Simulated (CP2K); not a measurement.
Runs of CP2K 2026.2 on BaO2. It takes space group I4/mmm (No. 139, tetragonal). Conventional cell: a = 3.802 Å, b = 3.802 Å, c = 6.779 Å, α = 90.00°, β = 90.00°, γ = 90.00°. Ba (site symmetry 4/mmm) has 10 O at 2.65 to 2.79 Å as nearest neighbours. O (site symmetry 4mm) has 1 O at 1.48 Å as nearest neighbours. 

```csv
level,potentials or basis,smearing,EPS_DEFAULT,NGRIDS,points a segment of the path (NPOINTS),bands added on the path,CUTOFF of the grids,gap on the mesh (eV),pressure (GPa),largest force (eV/Å)
r2SCAN,"POTENTIAL_UZH Ba GTH-SCAN-q10, O GTH-SCAN-q6; TZVP-MOLOPT-SCAN-GTH basis",fermi-dirac 0.1 eV,1.0E-10,5,8,6,850 Ry,(c),(b),0.24
TB-mBJ,"POTENTIAL_UZH Ba GTH-PBE-q10, O GTH-PBE-q6; TZVP-MOLOPT-PBE-GTH basis",fermi-dirac 0.05 eV,1.0E-9,4,6,6,850 Ry,(a),-,-
PBEsol,"POTENTIAL_UZH Ba GTH-PBE-q10, O GTH-PBE-q6; TZVP-MOLOPT-PBE-GTH basis",fermi-dirac 0.0259 eV,1.0E-9,5,10,2,600 Ry,1.99,0.7,0.19
LDA,"GTH_POTENTIALS Ba GTH-PADE-q10, O GTH-PADE-q6; TZVP-MOLOPT-PBE-GTH basis",fermi-dirac 0.0259 eV,1.0E-9,5,6,6,600 Ry,1.97,-3.4,0.15
```

Alike in all rows: task band structure; no spin polarisation; cell as given; k mesh 10 × 10 × 10.

Question: Fill in the values left out.

Answer: (a) 2.68; (b) 4.3; (c) 2.69.

Caveats: spin-orbit coupling is left out, which moves the levels of the heavy elements; the basis of atomic orbitals isn't converged, which shifts pressures, moduli and gaps; the potentials were made for another functional, which shifts forces and pressure (some runs); this is a model potential without an energy functional, so only levels have meaning (some runs).

A k mesh can miss the band edges, and the runs leave out spin-orbit coupling on Ba.

Wall time of the runs with 3 atoms in the input: r2SCAN band structure, 2 min; LDA band structure, 2.4 min; PBEsol band structure, 2.5 min; TB-mBJ band structure, 6.7 min. They ran on one thread of Arm Neoverse V2. Launch command: `OMP_NUM_THREADS=1 cp2k.psmp -i bao2_bands.inp -o bao2_bands.out`. This isn't a like-for-like benchmark. The hosts were shared with other jobs.
